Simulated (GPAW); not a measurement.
# TaC (Fm-3m) in GPAW: settings compared, part 3 of 3

GPAW 26.7.0.

### Step 5. Equation of state, PBEsol+D3

Input file run.py:

```python
from ase.calculators.mixing import SumCalculator
from ase.eos import EquationOfState
from ase.io import Trajectory
from ase.spacegroup import crystal
from ase.units import GPa
from dftd3.ase import DFTD3
from gpaw import GPAW, PW, setup_paths

setup_paths.insert(0, '.')

# Ta 4a
# C 4b
atoms = crystal(['Ta', 'C'],
                basis=[[0.0, 0.0, 0.0],
                       [0.5, 0.0, 0.0]],
                spacegroup=225, setting=1,  # Fm-3m
                cellpar=[4.446, 4.446, 4.446, 90.0, 90.0, 90.0],
                primitive_cell=True)

traj = Trajectory('eos.traj', 'w')
volumes, energies = [], []
for x in [0.94, 0.96, 0.98, 1.0, 1.02, 1.04, 1.06]:
    a = atoms.copy()
    a.set_cell(atoms.cell * x**(1 / 3), scale_atoms=True)
    calc = GPAW(mode=PW(800),
                xc='PBEsol',
                kpts={'size': (8, 8, 8), 'gamma': True},
                occupations={'name': 'fermi-dirac', 'width': 0.05},
                nbands=19,
                convergence={'density': 1e-05, 'energy': 1e-05},
                maxiter=150,
                txt=f'eos-{x:.2f}.txt')
    a.calc = SumCalculator([calc, DFTD3(method='pbesol', damping='d3zero')])
    energies.append(a.get_potential_energy())
    volumes.append(a.get_volume())
    p = -a.get_stress()[:3].mean() / GPa
    calc.write(f'eos-{x:.2f}.gpw')
    traj.write(a)
    print(f'{x:.2f} {volumes[-1]:10.4f} A^3 {energies[-1]:14.6f} eV {p:9.3f} GPa', flush=True)

v0, e0, B = EquationOfState(volumes, energies, eos='birchmurnaghan').fit()
print(f'V0 = {v0:.4f} A^3, E0 = {e0:.6f} eV, B0 = {B / GPa:.2f} GPa')
```

Potentials or basis: PAW data sets generated in the run's folder for this functional, pw.

On the command line:

```sh
gpaw-setup -f PBEsol C Ta
OMP_NUM_THREADS=1 python run.py
```

What it wrote:

```text
__  _  _
 | _ |_)|_||  |
 |__||  | ||/\| - 26.7.0

Input parameters:
  mode=PW(ecut=800.0),
  convergence={'density': 1e-05, 'energy': 1e-05},
  kpts=MonkhorstPack(size=(8, 8, 8), gamma=True),
  maxiter=150,
  nbands=19,
  occupations=Occupations(name='fermi-dirac', width=0.05),
  xc=XC(name='PBEsol')

Diagonalizing LCAO Hamiltonian
Converting LCAO to pw mode

              C

       Ta

Atoms  # Å, Bohr magnetons
|   | symbol |        x |        y |        z |    initial magnetic moments |
|---|--------|----------|----------|----------|-----------------------------|
| 0 |     Ta | 0.000000 | 0.000000 | 0.000000 | ( 0.0000,  0.0000,  0.0000) |
| 1 |      C | 2.177620 | 2.177620 | 2.177620 | ( 0.0000,  0.0000,  0.0000) |

Unit cell  # Å
| periodic |        x |        y |        z |  lengths |    angles |
|----------|----------|----------|----------|----------|-----------|
|      yes | 0.000000 | 2.177620 | 2.177620 | 3.079620 | 60.000000 |
|      yes | 2.177620 | 0.000000 | 2.177620 | 3.079620 | 60.000000 |
|      yes | 2.177620 | 2.177620 | 0.000000 | 3.079620 | 60.000000 |

Number of symmetries: 48
Symmetry operations  # r_c * U_cc + t_c -> r_c
|    | kind |            matrix            |
|----|------|------------------------------|
|  0 |  σ   |  1, 0, 0,  1, 0,-1,  1,-1, 0 |
|  1 |  C2  |  1, 0, 0,  1,-1, 0,  1, 0,-1 |
|  2 |  E   |  1, 0, 0,  0, 1, 0,  0, 0, 1 |
|  3 |  σ   |  1, 0, 0,  0, 0, 1,  0, 1, 0 |
|  4 |  C4  |  1, 0,-1,  1, 0, 0,  1,-1, 0 |
|  5 |  S6  |  1, 0,-1,  1,-1, 0,  1, 0, 0 |
|  6 |  σ   |  1, 0,-1,  0, 1,-1,  0, 0,-1 |
|  7 |  C3  |  1, 0,-1,  0, 0,-1,  0, 1,-1 |
|  8 |  S6  |  1,-1, 0,  1, 0, 0,  1, 0,-1 |
|  9 |  C4  |  1,-1, 0,  1, 0,-1,  1, 0, 0 |
| 10 |  C3  |  1,-1, 0,  0,-1, 1,  0,-1, 0 |
| 11 |  σ   |  1,-1, 0,  0,-1, 0,  0,-1, 1 |
| 12 |  σ   |  0, 1, 0,  1, 0, 0,  0, 0, 1 |
| 13 |  C4  |  0, 1, 0,  0, 1,-1, -1, 1, 0 |
| 14 |  C3  |  0, 1, 0,  0, 0, 1,  1, 0, 0 |
| 15 |  S6  |  0, 1, 0, -1, 1, 0,  0, 1,-1 |
| 16 |  C2  |  0, 1,-1,  1, 0,-1,  0, 0,-1 |
| 17 |  σ   |  0, 1,-1,  0, 1, 0, -1, 1, 0 |
| 18 |  S4  |  0, 1,-1,  0, 0,-1,  1, 0,-1 |
| 19 |  C4  |  0, 1,-1, -1, 1, 0,  0, 1, 0 |
| 20 |  C3  |  0, 0, 1,  1, 0, 0,  0, 1, 0 |
| 21 |  σ   |  0, 0, 1,  0, 1, 0,  1, 0, 0 |
| 22 |  S6  |  0, 0, 1,  0,-1, 1, -1, 0, 1 |
| 23 |  C4  |  0, 0, 1, -1, 0, 1,  0,-1, 1 |
| 24 |  S4  |  0, 0,-1,  1, 0,-1,  0, 1,-1 |
| 25 |  C3  |  0, 0,-1,  0, 1,-1,  1, 0,-1 |
| 26 |  C2  |  0, 0,-1,  0,-1, 0, -1, 0, 0 |
| 27 |  S6  |  0, 0,-1, -1, 0, 0,  0,-1, 0 |
| 28 |  S4  |  0,-1, 1,  1,-1, 0,  0,-1, 0 |
| 29 |  C4  |  0,-1, 1,  0, 0, 1, -1, 0, 1 |
| 30 |  C2  |  0,-1, 1,  0,-1, 0,  1,-1, 0 |
| 31 |  σ   |  0,-1, 1, -1, 0, 1,  0, 0, 1 |
| 32 |  C3  |  0,-1, 0,  1,-1, 0,  0,-1, 1 |
| 33 |  S6  |  0,-1, 0,  0, 0,-1, -1, 0, 0 |
| 34 |  S4  |  0,-1, 0,  0,-1, 1,  1,-1, 0 |
| 35 |  C2  |  0,-1, 0, -1, 0, 0,  0, 0,-1 |
| 36 |  C2  | -1, 1, 0,  0, 1, 0,  0, 1,-1 |
| 37 |  S6  | -1, 1, 0,  0, 1,-1,  0, 1, 0 |
| 38 |  S4  | -1, 1, 0, -1, 0, 1, -1, 0, 0 |
| 39 |  C3  | -1, 1, 0, -1, 0, 0, -1, 0, 1 |
| 40 |  S6  | -1, 0, 1,  0, 0, 1,  0,-1, 1 |
| 41 |  C2  | -1, 0, 1,  0,-1, 1,  0, 0, 1 |
| 42 |  C3  | -1, 0, 1, -1, 1, 0, -1, 0, 0 |
| 43 |  S4  | -1, 0, 1, -1, 0, 0, -1, 1, 0 |
| 44 |  C2  | -1, 0, 0,  0, 0,-1,  0,-1, 0 |
| 45 |  i   | -1, 0, 0,  0,-1, 0,  0, 0,-1 |
| 46 |  σ   | -1, 0, 0, -1, 1, 0, -1, 0, 1 |
| 47 |  C2  | -1, 0, 0, -1, 0, 1, -1, 1, 0 |

BZ-sampling:
  Number of BZ points: 512
  Number of IBZ points: 29

  Monkhorst-Pack size: [8, 8, 8]
  Monkhorst-Pack shift: [0.0625, 0.0625, 0.0625]

K-points  # in reciprocal-cell coordinates
|     |                                coordinates |     weight |
|-----|--------------------------------------------|------------|
|   0 | (  0.00000000,   0.00000000,   0.00000000) | 0.00195312 |
|   1 | (  0.12500000,   0.12500000,   0.00000000) | 0.01171875 |
|   2 | (  0.12500000,   0.12500000,   0.12500000) | 0.01562500 |
|   3 | (  0.25000000,   0.12500000,   0.12500000) | 0.02343750 |
|   4 | (  0.25000000,   0.25000000,   0.00000000) | 0.01171875 |
|   5 | (  0.25000000,   0.25000000,   0.12500000) | 0.04687500 |
|   6 | (  0.25000000,   0.25000000,   0.25000000) | 0.01562500 |
|   7 | (  0.37500000,   0.25000000,  -0.37500000) | 0.04687500 |
|   8 | (  0.37500000,   0.25000000,   0.12500000) | 0.04687500 |
|   9 | (  0.37500000,   0.25000000,   0.25000000) | 0.04687500 |
| ... |                                            |            |
|  28 | (  0.50000000,   0.50000000,   0.50000000) | 0.00781250 |

Plane wave coefficients: 1072
Cutoff: 800.0 eV

Spin-components: 1 (collinear spins)
Bands:           19
Projectors:      11
Spin-degeneracy: 2
Datatype:        complex128

Parallelization:
  kpt:    1
  domain: 1
  band:   1

Density:
  Valence electrons: 17.0
  Components: 1
  Grid points: [21 21 21]
  Charge: 0.0  # |e|

Potential:
  Grid points: [21 21 21]

species:
  Ta:
    name:    Tantalum
    Z:       73.0
    valence: 13
    core:    60
    charge:  0.0  # [|e|]
    compensation charges:
      type: gauss
      rc: 0.42  # [Å]
      lmax: 2
    cutoffs:
      filter: 2.36  # [Å]
      core: 3.45  # [Å]
    projectors
    | kind |    occ | energy [eV] | rcut [Å] |
    |------|--------|-------------|----------|
    |   5s |  2.000 |     -72.818 |    1.365 |
    |   6s |  2.000 |      -5.457 |    1.365 |
    |   5p |  6.000 |     -39.444 |    1.349 |
    |   6p |  0.000 |      -1.369 |    1.349 |
    |   5d |  3.000 |      -3.632 |    1.307 |
    |    d |        |      23.579 |    1.307 |

    Using partial waves for Ta as LCAO basis

  C:
    name:    Carbon
    Z:       6.0
    valence: 4
    core:    2
    charge:  0.0  # [|e|]
    compensation charges:
      type: gauss
      rc: 0.20  # [Å]
      lmax: 2
    cutoffs:
      filter: 1.14  # [Å]
      core: 1.14  # [Å]
    projectors
    | kind |    occ | energy [eV] | rcut [Å] |
    |------|--------|-------------|----------|
    |   2s |  2.000 |     -13.648 |    0.635 |
    |   2p |  2.000 |      -5.232 |    0.635 |
    |    s |        |      13.563 |    0.635 |
    |    p |        |      21.979 |    0.635 |
    |    d |        |       0.000 |    0.635 |

    Using partial waves for C as LCAO basis

Reference energy: -425069.102274  # eV

eigensolver:
  PPCG
  Converge bands: occupied
  niter=2

density mixing:
  MSR1-Mixer
  Pratt-step length: 0.05
  Maximum mixing coefficient: 0.75
  Old densities: 10
  SVD Regularization: 0.005
  Good broyden scale: 1.0
  Trust region scale: 1.0
  Backstep threshold: 4.0
  History deletion threshold: 6.0
  Fourier metric: weight=20.0, sigma=0.015

occupation numbers:
  Fermi-Dirac:
    width: 0.0500  # eV

poisson solver:
  ecut: 6400.0  # eV

xc functional:
  name: PBEsol with 2 nearest neighbor stencil

convergence criteria:
[... 6 lines left out ...]
|iter     | |      energy | eigst |  dens |
|---------|-|-------------|-------|-------|
|iter:   1| |  -23.446456 | +0.08 |       |
|iter:   2| |  -22.888463 | -2.59 | -0.86 |
|iter:   3| |  -21.479532 | -1.50 | -0.93 |
|iter:   4| |  -21.493696 | -3.52 | -1.74 |
|iter:   5| |  -21.501760 | -3.58 | -1.99 |
|iter:   6| |  -21.501760 | -5.89 | -3.24 |
|iter:   7| |  -21.501763c| -7.30 | -3.82 |
|iter:   8| |  -21.501764c| -8.22c| -4.43 |
|iter:   9| |  -21.501764c| -9.75c| -5.51c|

Converged in 9 steps
Energy contributions relative to reference atoms: (reference = -425069.102274)

Energy contributions:
  Kinetic:          31.768580
  Coulomb:         -30.471379
  Zero:             -0.169198
  External:          0.000000
  Xc:              -22.625980
  Entropy:          -0.007572
  Spinorbit:         0.000000
  ----------------------------
  Free energy:     -21.505549
  Extrapolated:    -21.501764

dipole moment: (-15.639319, -15.639319, -15.639319)  # |e|*Ang

Fermi level: 15.289
Eigenvalues  # (at kpt = [0.000, 0.000, 0.000])
| band index |      eig [eV] | occ [0-2] |
|------------|---------------|-----------|
|          0 |       -53.288 |     2.000 |
|        ... |               |           |
|          3 |       -19.749 |     2.000 |
|          4 |        -0.116 |     2.000 |
|          5 |        13.596 |     2.000 |
|          6 |        13.596 |     2.000 |
|          7 |        13.596 |     2.000 |
|          8 |        14.590 |     2.000 |
[... 8 lines left out ...]
|         17 |        40.356 |     0.000 |
|         18 |        43.104 |     0.000 |

No gap
No difference between direct/indirect transitions

Stress tensor  # eV/Ang^3
|         x |         y |         z |
|-----------|-----------|-----------|
| -0.143439 |  0.000000 |  0.000000 |
|  0.000000 | -0.143439 | -0.000000 |
|  0.000000 | -0.000000 | -0.143439 |

# Writing to eos-0.94.gpw (mode='')
```

Wall time 67 s (1 thread of Intel Xeon 6975P-C (Granite Rapids), shared host); peak memory 0.23 GiB.

Results:

```yaml
Equilibrium_volume: 10.81 Å³/atom
Bulk_modulus: 353 GPa
Pressure_derivative_of_the_bulk_modulus: 4.1
```

Energy against volume, from the lowest point:
| volume (Å³/atom) | energy (meV/atom) |
| --- | --- |
| 10.326 | 25.63 |
| 10.546 | 7.25 |
| 10.766 | 0.00 |
| 10.985 | 2.84 |
| 11.205 | 14.70 |
| 11.425 | 34.73 |
| 11.645 | 62.12 |

Spin-orbit coupling is left out, which matters for the levels of Ta.

### Step 6. Phonons, PBEsol

Input file run.py:

```python
import json
import numpy as np
from ase import Atoms
from ase.constraints import FixSymmetry
from ase.filters import FrechetCellFilter
from ase.io import read, write
from ase.optimize import BFGS
from phonopy import Phonopy
from phonopy.structure.atoms import PhonopyAtoms
from gpaw import GPAW, PW, setup_paths

setup_paths.insert(0, '.')

atoms = read('POSCAR')

calc = GPAW(mode=PW(800),
            xc='PBEsol',
            kpts={'size': (10, 10, 10), 'gamma': True},
            occupations={'name': 'fermi-dirac', 'width': 0.05},
            nbands=19,
            convergence={'density': 1e-06, 'eigenstates': 1e-09},
            maxiter=150,
            txt='gpaw.txt')
atoms.calc = calc
atoms.set_constraint(FixSymmetry(atoms))
BFGS(FrechetCellFilter(atoms), trajectory='relax.traj', logfile='-').run(fmax=0.005, steps=40)
atoms.set_constraint()
energy = atoms.get_potential_energy()
forces = atoms.get_forces()
stress = atoms.get_stress()
calc.write('gs.gpw')
write('result.traj', atoms)
print('Cell:', atoms.cell.cellpar().round(4))
print(atoms.get_scaled_positions().round(5))

def force_constants(scale):
    unit = PhonopyAtoms(symbols=atoms.get_chemical_symbols(), cell=atoms.cell[:] * scale**(1 / 3),
                        scaled_positions=atoms.get_scaled_positions())
    ph = Phonopy(unit, supercell_matrix=np.diag([1, 1, 1]), primitive_matrix=np.eye(3), symprec=1e-4)
    ph.generate_displacements(distance=0.01)
    forces = []
    for i, sc in enumerate(ph.supercells_with_displacements):
        a = Atoms(sc.symbols, cell=sc.cell, scaled_positions=sc.scaled_positions, pbc=True)
        c = GPAW(mode=PW(680),
                 xc='PBEsol',
                 kpts={'size': (10, 10, 10), 'gamma': True},
                 occupations={'name': 'fermi-dirac', 'width': 0.05},
                 nbands=19,
                 convergence={'density': 1e-06, 'eigenstates': 1e-09},
                 maxiter=150,
                 txt=f'disp-{scale:.3f}-{i:02d}.txt')
        a.calc = c
        f = a.get_forces()
        forces.append(f - f.mean(axis=0))
        print(f'displacement {i}: drift', f.mean(axis=0).round(5), flush=True)
    ph.forces = forces
    ph.produce_force_constants()
    ph.symmetrize_force_constants()
    return ph

qpoints = [[0.0, 0.0, 0.0]]
results = {}
for scale in [1.0]:
    ph = force_constants(scale)
    ph.run_qpoints(qpoints)
    nu = ph.qpoints.frequencies * 33.35641  # THz to cm^-1
    results[f'{scale:.3f}'] = nu.tolist()
    for qp, f in zip(qpoints, nu):
        print(scale, np.round(qp, 4), f.round(2))
json.dump(results, open('phonons.json', 'w'))
```

Input file POSCAR:

```
TaC
1.0
    0.0000000000      2.2230000000      2.2230000000
    2.2230000000      0.0000000000      2.2230000000
    2.2230000000      2.2230000000      0.0000000000
Ta C
1 1
Direct
    0.0000000000      0.0000000000      0.0000000000
    0.5000000000      0.5000000000      0.5000000000
```

Potentials or basis: PAW data sets generated in the run's folder for this functional, pw.

On the command line:

```sh
gpaw-setup -f PBEsol C Ta
OMP_NUM_THREADS=1 python run.py
```

gpaw.txt:

```text
__  _  _
 | _ |_)|_||  |
 |__||  | ||/\| - 26.7.0

Input parameters:
  mode=PW(ecut=800.0),
  convergence={'density': 1e-06, 'eigenstates': 1e-09},
  kpts=MonkhorstPack(size=(10, 10, 10), gamma=True),
  maxiter=150,
  nbands=19,
  occupations=Occupations(name='fermi-dirac', width=0.05),
  xc=XC(name='PBEsol')

Diagonalizing LCAO Hamiltonian
Converting LCAO to pw mode

              C

       Ta

Atoms  # Å, Bohr magnetons
|   | symbol |        x |        y |        z |    initial magnetic moments |
|---|--------|----------|----------|----------|-----------------------------|
| 0 |     Ta | 0.000000 | 0.000000 | 0.000000 | ( 0.0000,  0.0000,  0.0000) |
| 1 |      C | 2.223000 | 2.223000 | 2.223000 | ( 0.0000,  0.0000,  0.0000) |

Unit cell  # Å
| periodic |        x |        y |        z |  lengths |    angles |
|----------|----------|----------|----------|----------|-----------|
|      yes | 0.000000 | 2.223000 | 2.223000 | 3.143797 | 60.000000 |
[... 556 lines left out ...]
|  5 |  S6  |  1, 0,-1,  1,-1, 0,  1, 0, 0 |
|  6 |  σ   |  1, 0,-1,  0, 1,-1,  0, 0,-1 |
|  7 |  C3  |  1, 0,-1,  0, 0,-1,  0, 1,-1 |
|  8 |  S6  |  1,-1, 0,  1, 0, 0,  1, 0,-1 |
[... 171 lines left out ...]
SCF iterations
|iter     | |      energy | eigst |  dens |
|---------|-|-------------|-------|-------|
|iter:   1| |  -21.604428 | -3.57 |       |
|iter:   2| |  -21.604420 | -6.87 | -3.20 |
|iter:   3| |  -21.604385c| -5.69 | -3.23 |
|iter:   4| |  -21.604386c| -7.21 | -4.09 |
|iter:   5| |  -21.604387c| -8.23 | -4.60 |
|iter:   6| |  -21.604387c| -9.35c| -4.91 |
|iter:   7| |  -21.604387c| -9.99c| -6.00c|

Converged in 7 steps
Energy contributions relative to reference atoms: (reference = -425069.102274)

Energy contributions:
  Kinetic:          18.594575
  Coulomb:         -19.484826
  Zero:             -0.170916
  External:          0.000000
  Xc:              -20.542070
  Entropy:          -0.002300
  Spinorbit:         0.000000
  ----------------------------
  Free energy:     -21.605537
  Extrapolated:    -21.604387
[... 26 lines left out ...]
No gap
No difference between direct/indirect transitions

Stress tensor  # eV/Ang^3
|         x |         y |         z |
|-----------|-----------|-----------|
| -0.000016 |  0.000000 | -0.000000 |
|  0.000000 | -0.000016 |  0.000000 |
| -0.000000 |  0.000000 | -0.000016 |

Forces  # eV/Ang
|        x |        y |        z |
|----------|----------|----------|
|  0.00000 |  0.00000 | -0.00000 |  # Ta   0
| -0.00000 | -0.00000 |  0.00000 |  # C    1

# Writing to gs.gpw (mode='')
```

disp-1.000-00.txt:

```text
__  _  _
 | _ |_)|_||  |
 |__||  | ||/\| - 26.7.0

Input parameters:
  mode=PW(ecut=680.0),
  convergence={'density': 1e-06, 'eigenstates': 1e-09},
  kpts=MonkhorstPack(size=(10, 10, 10), gamma=True),
  maxiter=150,
  nbands=19,
[... 200 lines left out ...]
|        ... |               |           |
|          3 |       -20.862 |     2.000 |
|          4 |        -0.668 |     2.000 |
|          5 |        12.760 |     2.000 |
|          6 |        12.760 |     2.000 |
|          7 |        12.766 |     2.000 |
|          8 |        13.664 |     1.999 |
[... 8 lines left out ...]
|         17 |        38.205 |     0.000 |
|         18 |        40.720 |     0.000 |

No gap
No difference between direct/indirect transitions

Forces  # eV/Ang
|       x |        y |        z |
|---------|----------|----------|
| 0.00000 | -0.09397 | -0.09397 |  # Ta   0
| 0.00000 |  0.09397 |  0.09397 |  # C    1
```

It took 1.8 min on 1 thread of AMD EPYC 7B13 (Zen 3), shared host; peak memory 0.31 GiB.

Results:

```
Free energy                            : -21.6055 eV
Relaxed volume                         : 10.95 Å³/atom
Relaxed cell                           : a = 3.140 Å, b = 3.140 Å, c = 3.140 Å, α = 60.00°, β = 60.00°, γ = 60.00°
Space group after relaxing (to 0.05 Å) : Fm-3m (No. 225)
Pressure after relaxing                : 0.0 GPa
Band gap on the k mesh                 : none (metal or under the smearing width)
Highest phonon frequency at Γ          : 566 cm⁻¹
```

Final structure:
```cif
data_structure
_symmetry_space_group_name_H-M 'P 1'
_symmetry_Int_Tables_number 1
_cell_length_a 3.1404
_cell_length_b 3.1404
_cell_length_c 3.1404
_cell_angle_alpha 60.000
_cell_angle_beta 60.000
_cell_angle_gamma 60.000
_cell_volume 21.90
loop_
_atom_site_label
_atom_site_type_symbol
_atom_site_fract_x
_atom_site_fract_y
_atom_site_fract_z
_atom_site_occupancy
Ta1 Ta 0.00000 0.00000 0.00000 1
C1 C 0.50000 0.50000 0.50000 1
```

Levels at points of the mesh, in eV from the Fermi level:
| k point | band 5 | band 6 | band 7 | band 8 | band 9 | band 10 | band 11 | band 12 | band 13 | band 14 |
| --- | --- | --- | --- | --- | --- | --- | --- | --- | --- | --- |
| (0.00, 0.00, 0.00) | -14.73 | -1.30 | -1.30 | -1.30 | -0.40 | -0.40 | -0.40 | 0.73 | 0.73 | 6.79 |
| (0.50, 0.50, 0.00) | -12.62 | -4.55 | -4.54 | -1.68 | -1.68 | 2.72 | 4.20 | 4.20 | 7.06 | 8.36 |
| (0.50, 0.50, 0.50) | -10.22 | -8.71 | -5.44 | -5.44 | 2.81 | 2.81 | 3.82 | 5.44 | 10.15 | 10.15 |

Phonon frequencies in cm⁻¹ (negative: imaginary):
```
              q point        frequencies
(0.000, 0.000, 0.000)  0 0 0 566 566 566
```

Caveat: the cutoff is short for stress and forces, so pressures can be off by a GPa or more. The run has no spin-orbit coupling, so splittings on Ta are missing.

### Step 7. Overview

| task | level | potentials or basis | spin | cell | k mesh | cutoff (eV) | band path | band points | spin axis theta (degrees) | spin axis phi (degrees) | soc after scf | pressure (GPa) | V0 of scaled cells (Å³/atom) | B0 (GPa) |
| --- | --- | --- | --- | --- | --- | --- | --- | --- | --- | --- | --- | --- | --- | --- |
| equation of state | BP86 | PAW data sets generated in the run's folder for this functional, pw | off | as given | 8 × 8 × 8 | 800 | - | - | - | - | - | - | 11.25 | 320 |
| equation of state | RPBE+D3(BJ) | the program's PAW data sets (release 1.2.1) made for this functional, pw | off | as given | 8 × 8 × 8 | 800 | - | - | - | - | - | - | - | - |
| band structure | PBEsol | PAW data sets generated in the run's folder for this functional, pw | SOC, no magnetisation | as given | 8 × 8 × 8 | 800 | GXWKGLUWLK,UX | 80 | 90 | 45 | second variation | -1.0 | - | - |
| equation of state | PBEsol+D3 | PAW data sets generated in the run's folder for this functional, pw | off | as given | 8 × 8 × 8 | 800 | - | - | - | - | - | - | 10.81 | 353 |
| phonons | PBEsol | PAW data sets generated in the run's folder for this functional, pw | off | relaxed | 10 × 10 × 10 | 680 | - | - | - | - | - | 0.0 | - | - |

Alike in all rows: smearing fermi-dirac 0.05 eV.

Caveats: the minimum lies near or beyond the end of the volumes run (some runs); spin-orbit coupling was added after a scalar SCF, so levels and gaps hold it while energy, forces, pressure and moments don't (some runs); this program's spin-orbit splittings come out too wide for heavy elements (some runs); the cutoff is short for stress and forces, so pressures can be off by a GPa or more (some runs).

Total energies depend on the potentials used, so only differences within one code and one set of settings carry meaning.
